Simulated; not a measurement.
## SrAg5: settings compared

The input file (plane waves):

```yaml
crystal:
  lattice:
    - [2.87662, 4.982448, 0.0]
    - [-2.87662, 4.982448, 0.0]
    - [0.0, 0.0, 4.682681]
  atoms:
    - { symbol: Ag, position: [0.3333, 0.3334, 0.0] }
    - { symbol: Ag, position: [0.6666, 0.6667, 0.0] }
    - { symbol: Ag, position: [0.5, 0.5, 0.5] }
    - { symbol: Ag, position: [0.5, 0.0, 0.5] }
    - { symbol: Ag, position: [0.0, 0.5, 0.5] }
    - { symbol: Sr, position: [0.0, 0.0, 0.0] }
  symmetry: { tolerance: 0.0003 }
kpoints:
  mp_grid: { grid: [4, 4, 4], shift: [0, 0, 0] }
magnetization:
  spin_polarized: false
scf:
  occupations: { method: fermi_dirac, width: 0.0126 }
hamiltonian:
  pseudopotentials: { kind: paw }
  xc: pbe
basis:
  ecutwfc: 420
output:
  forces: true
  stress: true
  eigenvalues: true
  write_density: true
  write_potential: true
  elf: true
  volumetric_format: npy
```

Run with:

```bash
dft run input.yaml --threads 1 --pin off --max-ram 2560MiB --backend cpu --events-out ev --progress --plain --runs-dir out
```

Origin of the cell: a database entry, scaled a little.

Output of this run (shortened):

```
SCF iter   1: F=—  HF=-41498.089694 eV  Δρ=2.72e-3  dr2=3.32e-2
SCF iter   2: F=—  HF=-41498.088980 eV  Δρ=1.95e-3  dr2=4.30e-3  defer=47
SCF iter   3: F=—  HF=-41498.090415 eV  Δρ=1.64e-3  dr2=4.63e-3  defer=47
SCF iter   4: F=—  HF=-41498.089677 eV  Δρ=3.99e-4  dr2=6.90e-4  defer=47
SCF iter   5: F=—  HF=-41498.089776 eV  Δρ=2.44e-4  dr2=1.51e-4  defer=47
SCF iter   6: F=—  HF=-41498.089758 eV  Δρ=1.28e-4  dr2=2.59e-5  defer=47
SCF iter   7: F=—  HF=-41498.089748 eV  Δρ=3.69e-5  dr2=2.18e-6  defer=47
SCF iter   8: F=—  HF=-41498.089752 eV  Δρ=1.93e-5  dr2=7.46e-7  defer=47
SCF iter   9: F=—  HF=-41498.089753 eV  Δρ=7.22e-6  dr2=1.74e-7  defer=47
SCF iter  10: F=-41498.089753 eV  HF=-41498.089753 eV  Δρ=3.05e-6  dr2=2.00e-8
SCF 1 converged in 10 iterations: F = -41498.089753 eV  dr2 = 2.00e-8
SCF converged after 10 iterations
Free energy (F): -41498.089753 eV
Harris-Foulkes:  -41498.089753 eV  (|F-HF|=1.23e-8)
Internal energy: -41498.085893 eV  (E = F + TS)
E sigma→0 (E₀):  -41498.087823 eV
Entropy (-TS):   -0.003860 eV (-0.643 meV/atom)
Fermi energy:    13.198196 eV
--- Per-component energies (eV) ---
  E_band       = -1635.070045
  E_kinetic    = 2879.922474
  E_local      = -15533.400419  (includes V_loc(G=0)·N_el)
  E_nonlocal   = 599.489587
  E_hartree    = 6925.808721
  E_xc         = -1097.267063
  E_vxc        = -1335.827974  (∫ρ·V_xc dr)
  E_paw        = -22203.318066  (= ΣΔE_a)
  E_vpaw       = -2096.870045  (= ΣTr[D̂ρ^β])
  E_aug_tail   = 0.001589  (compensation charges beyond the density's cutoff)
  E_ewald      = -13069.322717
  E_smearing   = -0.003860  (= −TS)
  Σ components = -41498.089753   (vs F -41498.089753, Δ=0.00e0)
--- Forces (eV/Å), atoms counted from 1 ---
  atom   1  Ag     0.000000    -0.000000    -0.000000
  atom   2  Ag    -0.000000     0.000000     0.000000
  atom   3  Ag     0.000000     0.000000     0.000000
  atom   4  Ag     0.000000     0.000000    -0.000000
  atom   5  Ag     0.000000     0.000000     0.000000
  atom   6  Sr     0.000000     0.000000     0.000000
  max |Σ_I F_I| component: 0.0 eV/Å
--- Stress (GPa, compression-positive) ---
       -0.545789       0.000000      -0.000000
        0.000000      -0.545789       0.000000
       -0.000000       0.000000       1.084569
  P = ⅓ Tr σ = -0.0023 GPa (-0.023 kbar)
```

The same input was run again with these changes:

1. `scf.mixing.algorithm` default → anderson; `scf.mixing.beta` default → 0.05; `hamiltonian.hubbard` default → { sites: [{ species: Ag, l: d, u_eff: 2.0 }], double_counting: amf }
2. `hamiltonian.xc` pbe → lda
3. `scf.occupations.width` 0.0126 → 0.01; `scf.convergence.dr2_threshold` default → 1.0e-11; `crystal.symmetry` { tolerance: 0.0003 } → { detect: false }
4. `scf.n_extra_bands` default → 0; `scf.occupations` { method: fermi_dirac, width: 0.0126 } → { method: fermi_dirac, width: 0.3 }; `scf.max_iter` default → 100

```
 run            end  SCF iterations  P (GPa)  max force component (eV/Å)  moment (μB)  ΔE(σ→0) (meV/atom)
base      converged              10     0.00                       0.000            –                   0
   1      converged              23     0.00                       0.000            –                   –
   2      converged              10    -7.50                       0.000            –                   –
   3      converged              15     0.00                       0.001            –                0.06
   4  input refused               0        –                           –            –                   –
```

Energies are compared only where functional, datasets, charge and starting cell are the same.

Caveats of the base run: no moments, though an odd count or open d shells may carry them; the k mesh is coarse if the cell is a metal.

Time of the base run: 16 s on 1 thread of Arm Neoverse N1, on a shared host, peak memory 0.4 GiB, from the program's own first density.
